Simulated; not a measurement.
A (001) slab of BaAl2Si2 (I4/mmm (No. 139)), 8 planes, outer planes Si (top) and Ba (bottom), with 10 atoms (Ba2Al4Si4) in a surface cell of A = 18.007 Å², as cut from the bulk:

```
CELL_PARAMETERS angstrom
4.24351 0.00000 0.00000
0.00000 4.24351 0.00000
0.00000 0.00000 25.29202
ATOMIC_POSITIONS crystal
Ba 0.50000 0.50000 0.29654
Si 0.00000 0.00000 0.35743
Al 0.50000 0.00000 0.41349
Al 0.00000 0.50000 0.41349
Si 0.50000 0.50000 0.46955
Ba 0.00000 0.00000 0.53045
Si 0.50000 0.50000 0.59134
Al 0.00000 0.50000 0.64740
Al 0.50000 0.00000 0.64740
Si 0.00000 0.00000 0.70346
```

Computed with DFT PBEsol, scalar-relativistic, plane waves, PAW. Cutoff 420 eV; k points 8×8×1 on the computed 10-atom cell (Γ-centred); Gaussian smearing, width 0.10 eV; no spin polarisation. A dipole correction removes the field between periodic images along c.

Against the same 10 atoms in the bulk, the slab as cut lies 2.213 eV higher and the relaxed slab 1.974 eV higher.

**Question.** Work out the surface energy before and after relaxation.

**Answer.** The slab has two faces, so γ = (E_slab − N·E_bulk)/(2A), the mean of both. As cut: 2.213/(2 × 18.007) = 0.0614 eV/Å², and 1 eV/Å² = 16.02 J/m², so γ = 0.98 J/m². Relaxed: 1.974/(2 × 18.007) = 0.0548 eV/Å² = 0.88 J/m². Relaxation recovers 11 % of the cost of cutting.

**Question.** What is the ideal work of this cut, per area?

**Answer.** Griffith's ideal work is 2γ: 1.97 J/m² if the new faces stay rigid, 1.76 J/m² if they relax. Other cuts parallel to this plane can cost less. One thickness was run, 8 planes, so γ can still shift with it.

Wall-clock times, where recorded: PBEsol single point (2 runs, 5 to 10 atoms), 13 to 38 s each; PBEsol cell relaxation (5 atoms), 45 s; PBEsol relaxation (10 atoms), 2.9 min. They ran on one thread (processor not recorded). Launch command: `dft run input.yaml --threads 1 --pin off --max-ram 3072MiB --backend cpu --events-out ev --progress --plain --runs-dir out`. Each time covers all that its run computed. The program was a development build.
